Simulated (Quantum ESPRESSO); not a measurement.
Runs of Quantum ESPRESSO 7.5 on AlAs. The structure is cubic, space group F-43m (No. 216). The conventional cell has a = 5.661 Å, b = 5.661 Å, c = 5.661 Å, α = 90.00°, β = 90.00°, γ = 90.00°. As (site symmetry -43m) has 4 Al at 2.45 Å as nearest neighbours. Al (site symmetry -43m) has 4 As at 2.45 Å as nearest neighbours. 

```csv
level,rVV10 parameter b,gap on the mesh (eV),pressure (GPa)
revPBE,-,1.57,0.0
revPBE+D3,-,(a),0.0
revPBE+D2,-,(b),0.0
revPBE+D3(BJ),-,1.46,0.0
revPBE+rVV10,6.3,1.40,0.0
```

Alike in all rows: task relaxation of cell and atoms; potentials or basis PseudoDojo 0.4.1 SR PBE standard; no spin polarisation; cell relaxed to 0.3 kbar; k mesh 8 × 8 × 8; cutoff (eV) 1143; smearing fermi-dirac 0.05 eV.

Problem. Estimate the missing entries.

Solution. (a) 1.51; (b) 1.43.

Caveats: the potentials were made for another functional, which shifts forces and pressure; rVV10's parameter b was fitted to another functional (some runs).

A k mesh can miss the band edges, and the runs leave out spin-orbit coupling on As.

Runs at the PBE level aren't shown here.

Timing: 5 timed runs behind this (inputs of 2 atoms) took 1.8 to 2.3 min of wall time each (median 1.9 min), on one thread of Arm Neoverse V2. Among them: revPBE+D3(BJ) cell relaxation, 1.8 min; revPBE cell relaxation, 2.2 min. Each time covers all that its run computed. The hosts were shared with other jobs, which can slow a run.
